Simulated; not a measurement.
# TaCuN2 under changes of volume

One of the cells (12.377 Å³/atom); the others are scaled copies at fixed shape and fractional positions:

```
CELL_PARAMETERS angstrom
1.56800 0.90529 5.81267
-1.56800 0.90529 5.81267
0.00000 -1.81057 5.81267
ATOMIC_POSITIONS crystal
Ta 0.50000 0.50000 0.50000
Cu 0.00000 0.00000 0.00000
N 0.88100 0.88100 0.88100
N 0.11900 0.11900 0.11900
```

```yaml
Program: an electronic-structure code
Functional: r2SCAN
Potentials_or_basis: built-in PAW
Cutoff: "500 eV (not typed: the program's choice for these potentials)"
k_mesh: 8 × 8 × 8
Occupations: fermi-dirac, width 0.05 eV
Spin: no spin polarisation
```

| volume (Å³/atom) | energy over the lowest point (meV/atom) | pressure (GPa) | gap on the mesh (eV) | largest force (eV/Å) |
| --- | --- | --- | --- | --- |
| 11.634 | ? | ? | ? | ? |
| 11.881 | 144.00 | 33.5 | 1.29 | 7.657 |
| 12.129 | 97.45 | 26.9 | 1.30 | 7.169 |
| 12.377 | 60.61 | 20.9 | 1.32 | 6.708 |
| 12.624 | 32.61 | 15.4 | 1.32 | 6.273 |
| 12.872 | 12.65 | 10.5 | 1.32 | 5.861 |
| 13.119 | 0.00 | 6.0 | 1.32 | 5.472 |

Problem. What does the run at 11.634 Å³/atom give?

Solution. Energy over the lowest point 201.26 meV/atom; pressure 40.8 GPa; gap on the mesh 1.27 eV; largest force 8.174 eV/Å.

Worked out: A Birch-Murnaghan fit of order 3 (a polynomial in V^(-2/3)) to the other rows has its minimum at 13.48 Å³/atom, just outside them, with B0 = V·E''(V) = 207 GPa and B' = 3.9 at fixed shape and positions, which overstates the stiffness. It gives 200.91 meV/atom at 11.634 Å³/atom, against the run's 201.26, and -dE/dV = 40.5 GPa, against 40.8. A parabola through the other rows of the gap, of slope 1.12 eV per unit of ln V there, extrapolates to 1.27 eV, against the run's 1.27.

Energies are extrapolated to zero smearing.

Caveats: spin-orbit coupling is left out, which moves the levels of the heavy elements; the PAW data sets come from PBE, with cores solved anew for the run's functional, which leaves a small shift of forces and pressure; forces of over 1 eV/Å show positions far from the minimum, so gaps and moduli don't describe the material at rest.

A mesh can miss the band edges.

Cost: 7 timed runs behind this (r2SCAN single point; inputs of 4 atoms) took 9.1 to 13 s of wall time each (median 10 s), on one thread of Intel Xeon at 2.3 GHz. Launch command: `dft run input.yaml --threads 1 --pin off --max-ram 3584MiB --backend cpu --events-out ev --progress --plain --runs-dir out`. The hosts were shared, so the times are rough. The program was a development build.
